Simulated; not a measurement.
# How much do the gradients of Li2O with Br replacing O depend on the method?

Cell: a supercell of Li2O (antifluorite type, Fm-3m) built from a measured structure from the Crystallography Open Database (COD), with the ions relaxed around the defect (PBE).

```yaml
crystal:
  lattice:
    - [0.00000, 4.61000, 4.61000]
    - [4.61000, 0.00000, 4.61000]
    - [4.61000, 4.61000, 0.00000]
  atoms:
    - { symbol: Li, position: [0.14255, 0.14255, 0.14321] }
    - { symbol: Li, position: [0.14250, 0.14250, 0.57317] }
    - { symbol: Li, position: [0.14253, 0.57241, 0.14319] }
    - { symbol: Li, position: [0.13810, 0.62063, 0.62164] }
    - { symbol: Li, position: [0.57241, 0.14253, 0.14319] }
    - { symbol: Li, position: [0.62063, 0.13810, 0.62164] }
    - { symbol: Li, position: [0.62071, 0.62071, 0.13886] }
    - { symbol: Li, position: [0.62055, 0.62055, 0.62156] }
    - { symbol: Li, position: [0.37929, 0.37929, 0.38028] }
    - { symbol: Li, position: [0.37945, 0.37945, 0.86265] }
    - { symbol: Li, position: [0.37937, 0.86190, 0.38037] }
    - { symbol: Li, position: [0.42759, 0.85747, 0.85813] }
    - { symbol: Li, position: [0.86190, 0.37937, 0.38037] }
    - { symbol: Li, position: [0.85747, 0.42759, 0.85813] }
    - { symbol: Li, position: [0.85745, 0.85745, 0.42831] }
    - { symbol: Li, position: [0.85750, 0.85750, 0.85817] }
    - { symbol: Br, position: [0.00000, 0.00000, 0.00076] }
    - { symbol: O, position: [0.00000, 0.00000, 0.50079] }
    - { symbol: O, position: [0.00004, 0.50007, 0.00060] }
    - { symbol: O, position: [0.99996, 0.49993, 0.50071] }
    - { symbol: O, position: [0.50007, 0.00004, 0.00060] }
    - { symbol: O, position: [0.49993, 0.99996, 0.50071] }
    - { symbol: O, position: [0.50000, 0.50000, 0.00056] }
    - { symbol: O, position: [0.50000, 0.50000, 0.50078] }
```

Atoms are numbered from 1 in the order listed; like atoms form one site, named after its first atom.

First run. Level of theory: DFT, PBE, plane waves and PAW, scalar-relativistic, collinear spin, 420 eV cutoff, Γ-centred 4×4×4 k-points, Fermi–Dirac smearing 0.01 eV. Start moments as typed (μB): 1 on each Br, none on the rest.

```tsv
site	atom	V_zz (10²¹ V/m²)	η
Li1	1	0.29	0.00
Br	17	<0.005	–
O18	18	-1.75	0.19
```

Second run. The same atoms and settings, except that the functional is r2SCAN and the cutoff is 500 eV.

(1) What does the second run give?

## Answers

(1) 

```csv
site,atom,V_zz,η,change of V_zz
Li1,1,0.30,0.00,+0.01
Br,17,<0.005,–,0.00
O18,18,-1.84,0.13,-0.09
```

The largest change of V_zz is on O18, from -1.75 to -1.84. Other sites with |V_zz| of 0.02 or less aren't listed.

The defect repeats with the cell of 24 atoms, so it feels its images: sites between two images don't show the values beside a lone defect, and zeros or small values of η there can come from the images' arrangement. The defect cell has no gap above 0.1 eV on its mesh, so the values can hang on the smearing and the k-mesh. With these PAW files V_zz is typically within 2 to 3 % of all-electron values, but misses above 10 % occur on Li. The start moments die out, and the run ends without spin.
For the first run: The centre was started off its lattice site, so that it could distort. The cell keeps the host's lattice, where the PBE pressure is 12 GPa.
For the second run: The program didn't check the stability of this electronic state in full, so a lower one may lie near. The cell keeps the host's lattice, where the r2SCAN pressure is 10 GPa.

Timing: of two timed runs behind this (inputs of 24 atoms), the shorter took 3.7 min of wall time and the longer 4.9 min, on one thread of Arm Neoverse V2. Launch command: `dft run input.yaml --threads 1 --pin off --max-ram 3072MiB --backend cpu --events-out ev --progress --plain --runs-dir out`. The machines were shared, and the program was a development build.
